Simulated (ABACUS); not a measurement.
**YN: equation of state with PBEsol**

Crystal: YN.

```
Y N
1.0
     0.00000    2.64799    2.64799
     2.64799    0.00000    2.64799
     2.64799    2.64799    0.00000
Y N
1 1
Direct
  0.00000 0.00000 0.00000
  0.25000 0.25000 0.25000
```

The cell comes from a database or a generator and needn't be the stable form of this composition.

```
Program                                       : ABACUS 3.10.1
Task                                          : equation of state
Functional                                    : PBEsol
Potentials or basis                           : SG15 ONCV 1.2 PBE
Cutoff                                        : 1143 eV
Density cutoff                                : 4572 eV
Basis                                         : plane waves
k mesh                                        : 6 × 6 × 6
Occupations                                   : fermi-dirac, width 0.05 eV
Spin                                          : no spin polarisation
Radial cutoff of the potentials (pseudo_rcut) : 7 bohr
SCF threshold on the density                  : 1e-08
Max SCF steps                                 : 100
Eigensolver                                   : dav
Mixing                                        : broyden
Mixing share                                  : 0.7
Symmetry key                                  : 1
Bands                                         : 12
```

```
Equilibrium volume                      : 17.93 Å³/atom
Bulk modulus                            : 119 GPa
Pressure derivative of the bulk modulus : 3.9 (rough: it moves with the points fitted)
```

Energy against volume, from the lowest point:
```csv
volume (Å³/atom),energy (meV/atom)
17.453,3.36
18.196,0.00
18.939,17.89
19.681,53.16
```

All runs of the series together: 14 s on 4 threads of Intel(R) Xeon(R) Platinum 8488C (Sapphire Rapids) (shared host).

Caveat: the potentials were made for another functional, which shifts forces and pressure.
